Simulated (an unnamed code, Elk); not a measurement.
## BaTiO3 at several volumes, all electrons

```
Ba Ti O
1.0
     3.99980    0.00000    0.00000
     0.00000    3.99980    0.00000
     0.00000    0.00000    4.01800
Ba Ti O
1 1 3
Cartesian
  0.0000 0.0000 0.0000
  1.9999 1.9999 2.0090
  1.9999 1.9999 0.0000
  1.9999 0.0000 2.0090
  0.0000 1.9999 2.0090
```

Atom numbers follow the list: Ba1, Ti2, O3, O4, O5.

The cell is COD entry 2100860, as deposited and not checked against the literature; nothing was relaxed.

Spin–orbit coupling is left out, though it moves levels of the heavy atoms by tenths of an eV or more.

These are results of DFT, PBE, all-electron APW+lo, Dirac cores, scalar-relativistic bands in Elk 11.2.3 with local patches, not measurements.

Numerical set-up: a Γ-centred 7×7×7 k mesh, Fermi–Dirac smearing of 0.0544 eV, R·Kmax = 8 on the mean sphere radius, lmax = 10, no spin polarisation; local orbitals for empty d or f shells were added to the species files; the unnamed code's LAPW agrees with Elk's plain run of this crystal within 0.15 eV in the gap (where the two part, Elk's levels and gaps are left out).

Sphere radii are held at Ba 2.30, Ti 1.97, O 1.48 bohr in all runs.

```tsv
run	gap on the k mesh (eV)	sphere charge Ba1 (e)	Vzz Ba1 (10²¹ V/m²)	sphere charge Ti2 (e)	Vzz Ti2 (10²¹ V/m²)	sphere charge O3 (e)	Vzz O3 (10²¹ V/m²)
V/V(cell) = 0.94	1.97	52.526	0.08	19.369	0.43	6.811	2.29
V/V(cell) = 0.96	1.94	52.516	0.07	19.346	0.41	6.800	2.47
V/V(cell) = 0.98	1.90	52.506	0.07	19.324	0.40	6.790	?
V/V(cell) = 0.99	1.88	52.502	0.07	19.314	0.39	6.785	2.73
V/V(cell) = 1	1.85	52.498	0.07	19.305	0.39	6.780	2.81
V/V(cell) = 1.01	1.83	52.493	0.07	19.295	0.38	6.775	2.90
V/V(cell) = 1.02	1.81	52.489	0.07	19.286	0.38	6.771	2.98
V/V(cell) = 1.04	1.77	52.482	0.07	19.270	0.37	6.761	?
V/V(cell) = 1.06	1.72	52.475	0.07	19.254	0.36	6.753	?
```

(1) Give the missing entry: row "V/V(cell) = 1.04", column "Vzz O3 (10²¹ V/m²)".

(2) Fill in "Vzz O3 (10²¹ V/m²)" for the row "V/V(cell) = 0.98".

(3) Give the missing entry: row "V/V(cell) = 1.06", column "Vzz O3 (10²¹ V/m²)".

## Answers

(1) 3.14.

(2) 2.64.

(3) 3.29.

Wall times with 5 atoms in the input: unnamed code, 29 s, on 2 threads. The times give a sense of scale. The hosts were shared, and the unnamed code was a development build.
